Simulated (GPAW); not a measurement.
Here is a GPAW 26.7.0 calculation.

The input run.py:

```python
from ase import Atoms
from ase.filters import FrechetCellFilter
from ase.io import write
from ase.optimize import BFGS
from ase.units import GPa
from gpaw import GPAW, PW, setup_paths

setup_paths.insert(0, '.')

atoms = Atoms(['Zn', 'Zn'],
              cell=[[2.67, 0.0, 0.0],
                    [-1.335, 2.3122878281, 0.0],
                    [0.0, 0.0, 4.966]],
              scaled_positions=[[0.6666666667, 0.3333333333, 0.75],
                                [0.3333333333, 0.6666666667, 0.25]],
              pbc=True)

calc = GPAW(mode=PW(600),
            xc='PBEsol',
            kpts={'size': (8, 8, 4), 'gamma': True},
            occupations={'name': 'fermi-dirac', 'width': 0.05},
            nbands=21,
            convergence={'density': 1e-05, 'forces': 0.0001},
            maxiter=150,
            txt='gpaw.txt')
atoms.calc = calc
opt = BFGS(FrechetCellFilter(atoms, scalar_pressure=2 * GPa), trajectory='relax.traj', logfile='-')
done = opt.run(fmax=0.02, steps=60)
calc.write('gs.gpw')
write('result.traj', atoms)
print('Converged:', done)
print('Cell:', atoms.cell.cellpar().round(4))
print('Volume:', round(atoms.get_volume(), 4))
print(atoms.get_scaled_positions().round(5))
```

Potentials or basis: PAW data sets generated in the run's folder for this functional, pw.

The run is started by

```sh
$ gpaw-setup -f PBEsol Zn
$ OMP_NUM_THREADS=1 python run.py
```

Question: Predict the band gap on the k mesh.

Answer: None (metal or under the smearing width).

Question: Predict the relaxed cell.

Answer: a = 2.668 Å, b = 2.668 Å, c = 4.432 Å, α = 90.00°, β = 90.00°, γ = 120.00°.

Question: What does it give for the relaxed volume?

Answer: 13.67 Å³/atom.

Step by step:
| step | energy change (eV) | largest force (eV/Å) | pressure (GPa) | volume (Å³) |
| --- | --- | --- | --- | --- |
| 1 | 0.0000 | 0.0000 | -5.70 | 30.66 |
| 2 | -0.0162 | 0.0000 | -4.74 | 30.18 |
| 3 | -0.0402 | 0.0000 | 4.80 | 27.02 |
| 4 | -0.0536 | 0.0000 | 2.47 | 27.58 |
| 5 | -0.0592 | 0.0000 | 1.90 | 27.68 |
| 6 | -0.0823 | 0.0000 | 0.76 | 27.67 |
| 7 | -0.0905 | 0.0002 | -0.17 | 27.95 |
| 8 | -0.1050 | 0.0001 | 0.55 | 27.69 |
| 9 | -0.1069 | 0.0000 | 0.56 | 27.68 |
| 10 | -0.1067 | 0.0000 | 0.73 | 27.64 |
| 11 | -0.1041 | 0.0000 | 1.90 | 27.33 |

Caveat: the real-space grid changes only in steps as the cell moves.

The PBEsol cell relaxation behind this (2 atoms in its input) took 3.5 min (wall time) on one thread of Intel Xeon at 2.5 GHz (Skylake/Cascade Lake). The host was shared with other jobs, which can slow a run.
